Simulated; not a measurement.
**CsCl: the cell at several levels of theory**

An exercise on one series of results from a longer session: the logs are not shown, and one member is left open.

Code: an electronic-structure code. PAW datasets, plane waves, zero pressure. The values are computed, spin-unpolarised, and not measurements.

## The structure to begin with

The symmetry is Fm-3m (No. 225, cubic); a = 7.013 Å in the conventional setting, 43.12 Å³ an atom. Near Cs stand 6 Cl at 3.51 Å; near Cl stand 6 Cs at 3.51 Å.

Coordinates:

Space group Fm-3m (No. 225). a = 7.013 Å, b = 7.013 Å, c = 7.013 Å, α = 90.00°, β = 90.00°, γ = 90.00°
```tsv
atom	site	symmetry	x	y	z
Cs	4a	m-3m	0.0000	0.0000	0.0000
Cl	4b	m-3m	0.5000	0.0000	0.0000
```

Set-up of the first run:

File input.yaml:

```yaml
crystal:
  lattice:
    - [0.0, 3.5065508129, 3.5065508129]
    - [3.5065508129, 0.0, 3.5065508129]
    - [3.5065508129, 3.5065508129, 0.0]
  atoms:
    - { symbol: Cs, position: [0.0, 0.0, 0.0] }
    - { symbol: Cl, position: [0.5, 0.5, 0.5] }
kpoints:
  mp_grid: { grid: [6, 6, 6] }
hamiltonian:
  xc: pbe
scf:
  occupations: { method: fermi_dirac, width: 0.02 }
relax:
  f_tol: 0.005
  cell: {}
```

Command:

```sh
$ dft run input.yaml --threads 2 --pin off --max-ram 29491MiB --backend cpu --events-out ev --progress --plain --runs-dir out
```

Steps of the session up to this table: Relaxation with PBE; Relaxation with r2SCAN; Relaxing with PBEsol; Relaxation with LDA; HSE06: cell and atoms.

One of the session's tables, all rows but one given; the rest of the session is left out.

| level | a (Å) | volume (Å³/atom) |
| --- | --- | --- |
| PBE | 7.075 | 44.266 |
| r2SCAN | 7.004 | 42.952 |
| PBEsol | 6.900 | 41.058 |
| LDA | ? | ? |
| HSE06 | 7.040 | 43.618 |

Estimate the missing values for LDA.

**Answer.** a (Å): 6.737; volume (Å³/atom): 38.230. In the column «a (Å)» it is the lowest.

In words: The first relaxation changed the volume by +2.7 % from the start. The volume runs from LDA (least) to PBE (most), a spread of 15.8 %, or 5.0 % in length if all axes shared it alike. The meshes differ: PBE 6×6×6, r2SCAN 6×6×6, PBEsol 6×6×6, LDA 6×6×6, HSE06 4×4×4.

Wall times with 2 atoms in the input: PBE relaxation, 2.3 s on 2 threads; LDA relaxation, 2.9 s on 2 threads; PBEsol relaxation, 2.9 s on 2 threads; r2SCAN relaxation, 5.8 s on 2 threads; HSE06 relaxation, 78 s on one NVIDIA H100 GPU, with 2 threads. They ran on 2 threads of AMD EPYC 7R13 (Zen 3), plus one NVIDIA H100 GPU for one of the runs. Each time covers all that its run computed. The hosts were shared, and the program was a development build.
